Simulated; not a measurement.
TiO:

```xyz
6
Lattice="4.9891 0.0000 0.0000 -2.4945 4.3207 0.0000 0.0000 0.0000 2.8733" Properties=species:S:1:pos:R:3 pbc="T T T"
Ti    0.0000    0.0000    0.0000
Ti    0.0000    2.8805    1.4367
Ti    2.4945    1.4402    1.4367
O    -0.9839    1.7043    0.0000
O     1.9679    0.0000    0.0000
O     1.5106    2.6164    0.0000
```

The cell comes from a database or a generator and needn't be the stable form of this composition.

- Program: an electronic-structure code
- Task: single point
- Functional: PBE
- Potentials or basis: built-in PAW
- Cutoff: 420 eV (not typed: the program's choice for these potentials)
- k mesh: 6 × 6 × 9
- Occupations: fermi-dirac, width 0.05 eV
- Spin: no spin polarisation

On this cell: pressure 2.5 GPa; largest force 0.018 eV/Å; band gap on the k mesh none (metal or under the smearing width).

The same run follows on a disturbed copy (atoms moved at random, drawn with an rms of 0.05 Å):

```xyz
6
Lattice="4.9891 0.0000 0.0000 -2.4945 4.3207 0.0000 0.0000 0.0000 2.8733" Properties=species:S:1:pos:R:3 pbc="T T T"
Ti    0.0007   -0.0417    0.0497
Ti   -0.0392    2.8260    1.4161
Ti    2.4742    1.3908    1.4227
O    -0.9678    1.7002    0.0101
O     1.9516   -0.0134    0.0170
O     1.5092    2.6028   -0.0111
```

Task: What changes?

Result: The energy (extrapolated to zero smearing) moves by +10.7 meV/atom; pressure 3.2 GPa; largest force 0.924 eV/Å; band gap on the k mesh none (metal or under the smearing width).

Forces in eV/Å, atoms in the order of the input:
```
Ti  -0.260  0.374 -0.414
Ti   0.602  0.518  0.473
Ti   0.157  0.398  0.330
O   -0.420 -0.657 -0.212
O    0.118 -0.279 -0.257
O   -0.197 -0.354  0.080
```

Stress tensor (GPa, compression positive):
```
3.42 1.42 0.28
1.42 3.65 0.42
0.28 0.42 2.39
```

Caveats: semilocal functionals often make such compounds metallic where correlation or magnetic order opens a gap, which also shifts bond lengths.

Of two timed runs behind this (PBE single point; inputs of 6 atoms), the shorter took 5.2 s of wall time and the longer 15 s, on 2 threads of Intel Xeon at 2.7 GHz. Launch command: `dft run input.yaml --threads 2 --pin off --max-ram 5120MiB --backend cpu --events-out ev --progress --plain --runs-dir out`. The hosts were shared, and the program was a development build.
